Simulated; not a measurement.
# Energy landscape near a AlCu₃ structure

Level of theory: DFT PBEsol, scalar-relativistic, plane waves, PAW.

Cutoff 420 eV; k points 10×10×10 on the computed 4-atom cell (Γ-centred); Gaussian smearing, width 0.10 eV; no spin polarisation.

Reference cell:

```
CELL_PARAMETERS angstrom
3.63738 0.00000 0.00000
0.00000 3.63738 0.00000
0.00000 0.00000 3.63738
ATOMIC_POSITIONS crystal
Al 0.00000 0.00000 0.00000
Cu 0.50000 0.50000 0.00000
Cu 0.50000 0.00000 0.50000
Cu 0.00000 0.50000 0.50000
```

Each variant moves atoms of this cell by the vectors given, if any (Å), and then applies a symmetric strain (tensor components, Cartesian axes). The reference cell isn't relaxed at this level. Energies are per atom at zero smearing, counted from the lowest variant. Pressure is positive in compression.

1. strain (xx yy zz yz xz xy, %) 3.61 0.61 0.61 0.00 0.00 0.00; moves: Al1 (-0.295, 0.000, 0.000); Cu2 (-0.051, 0.000, 0.000); Cu3 (-0.051, 0.000, 0.000); Cu4 (0.397, 0.000, 0.000)
2. no strain; moves: Cu3 (-0.122, -0.094, -0.164)
3. no strain; moves: Cu3 (0.000, 0.000, 0.375)
4. no strain; moves: Cu2 (0.027, 0.136, -0.058)

| result | ΔE (meV/atom) | P (GPa) | largest force (eV/Å) |
| --- | --- | --- | --- |
| A | 199.3 | 2.25 | 2.83 |
| B | 100.8 | 5.14 | 2.70 |
| C | 24.0 | 1.52 | 1.57 |
| D | 0.0 | 0.35 | 0.99 |

Q: Which variant gave which result?

A: A is 1, B is 3, C is 2, D is 4.

Run times: 4 timed runs behind this (PBEsol single point; inputs of 4 atoms) took 13 to 40 s of wall time each, on one thread (processor not recorded). Launch command: `dft run input.yaml --threads 1 --pin off --max-ram 1331MiB --backend cpu --events-out ev --progress --plain --runs-dir out`. The program was a development build.
